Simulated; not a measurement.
## ZrSiS: input and output

The input, for the program (plane waves, PAW):

```yaml
crystal:
  lattice:
    - [3.58392611, 0.0, 0.0]
    - [0.0, 3.58392611, 0.0]
    - [0.0, 0.0, 8.14712218]
  atoms:
    - { symbol: Si, position: [0.0, 0.0, 0.0] }
    - { symbol: Si, position: [0.5, 0.5, 0.0] }
    - { symbol: S, position: [0.0, 0.5, 0.622] }
    - { symbol: S, position: [0.5, 0.0, 0.378] }
    - { symbol: Zr, position: [0.0, 0.5, 0.271] }
    - { symbol: Zr, position: [0.5, 0.0, 0.729] }
  symmetry: { tolerance: 0.0003 }
kpoints:
  mp_grid: { grid: [7, 7, 3], shift: [0, 0, 0] }
  band_path:
    path:
      - [0.0, 0.0, 0.0]
      - [0.0, 0.5, 0.0]
      - [0.5, 0.5, 0.0]
      - [0.0, 0.0, 0.0]
      - [0.0, 0.0, 0.5]
      - [0.0, 0.5, 0.5]
      - [0.5, 0.5, 0.5]
      - [0.0, 0.0, 0.5]
      - [0.0, 0.5, 0.0]
      - [0.0, 0.5, 0.5]
      - [0.5, 0.5, 0.0]
    npoints: 6
magnetization:
  spin_polarized: false
scf:
  occupations: { method: gaussian, width: 0.0584 }
  lower_state_search: "off"
  max_iter: 200
hamiltonian:
  pseudopotentials: { kind: paw }
  xc: r2scan
basis:
  ecutwfc: 500
  fft_grid_basis: typed
output:
  forces: true
  stress: true
  eigenvalues: true
  bader: true
  populations: true
  elf: true
  write_potential: true
  volumetric_format: npy
  dos:
    e_range: [-12, 8]
    de: 0.05
    projected: { site_lists: { S: [S], Si: [Si], Zr: [Zr] } }
checkpoint:
  read: saved_state
```

The run starts from an earlier solution of this cell. 

Parts of the output:

```
SCF iter   1: F=-11487.9567 eV  Δρ=1.53e-3  dr2=7.08e-3  dr2_τ=2.01e-3
SCF iter   2: F=-11487.9618 eV  Δρ=7.77e-4  dr2=6.07e-4  dr2_τ=1.19e-4
SCF iter   3: F=-11487.9622 eV  Δρ=2.92e-4  dr2=5.11e-5  dr2_τ=1.01e-5
SCF iter   4: F=-11487.9622 eV  Δρ=5.07e-5  dr2=2.77e-6  dr2_τ=5.33e-7
SCF iter   5: F=-11487.9622 eV  Δρ=1.63e-5  dr2=1.98e-7  dr2_τ=3.62e-8
SCF iter   6: F=-11487.9622 eV  Δρ=2.53e-6  dr2=5.82e-9  dr2_τ=5.85e-10
Free energy (F): -11487.9622 eV
Harris-Foulkes:  -11487.9622 eV  (|F-HF|=4.65e-9)
Internal energy: -11487.9621 eV  (E = F + TS)
E sigma→0 (E₀):  -11487.9621 eV
Entropy (-TS):    0.0000 eV (-0.012 meV/atom)
Fermi energy:    12.5176 eV
--- Per-component energies (eV) ---
  E_band       = -175.3888
  E_kinetic    = 963.6156
  E_local      = -1634.5813  (includes V_loc(G=0)·N_el)
  E_nonlocal   = 261.7961
  E_hartree    = 544.1472
  E_xc         = -602.4305
  E_vxc        = -716.0627  (∫ρ·V_xc dr)
  E_paw        = -8198.8406  (= ΣΔE_a)
  E_vpaw       = -175.5399  (= ΣTr[D̂ρ^β])
  E_aug_tail   = 0.0000  (compensation charges beyond the density's cutoff)
  E_vtau       = 37.0902  (kinetic-family band-sum trace: ∫τ·v_τ [+ j·A + Jᵃ·Aᵃ] dr)
  E_ewald      = -2820.9667
  E_core_change = -0.7019  (= ΣΔE_core)
  E_smearing   =  0.0000  (= −TS)
--- Forces (eV/Å), atoms counted from 1 ---
  atom   1  Si     0.0000     0.0000     0.0000
  atom   2  Si     0.0000     0.0000     0.0000
  atom   3  S      0.0000     0.0000     0.0219
  atom   4  S      0.0000     0.0000    -0.0219
  atom   5  Zr     0.0000     0.0000    -0.2665
  atom   6  Zr     0.0000     0.0000     0.2665
--- Stress (GPa, compression-positive) ---
       -2.7921       0.0000       0.0000
        0.0000      -2.7921       0.0000
        0.0000       0.0000      -2.9948
  P = ⅓ Tr σ = -2.8597 GPa (-28.597 kbar)
--- Bader charges: 6 sites ---
  site symbol  charge [e]  shift [e]
     0     Si     -0.6033     0.0000
     1     Si     -0.6033     0.0000
     2      S     -1.2095     0.0005
     3      S     -1.2096     0.0005
     4     Zr      1.8128     0.0005
     5     Zr      1.8128     0.0005
```

Origin: a database entry at a rescaled volume.

Time and hardware: the run behind this (6 atoms in its input) took 1.7 min of wall time on one thread (processor not recorded). The program was a development build.
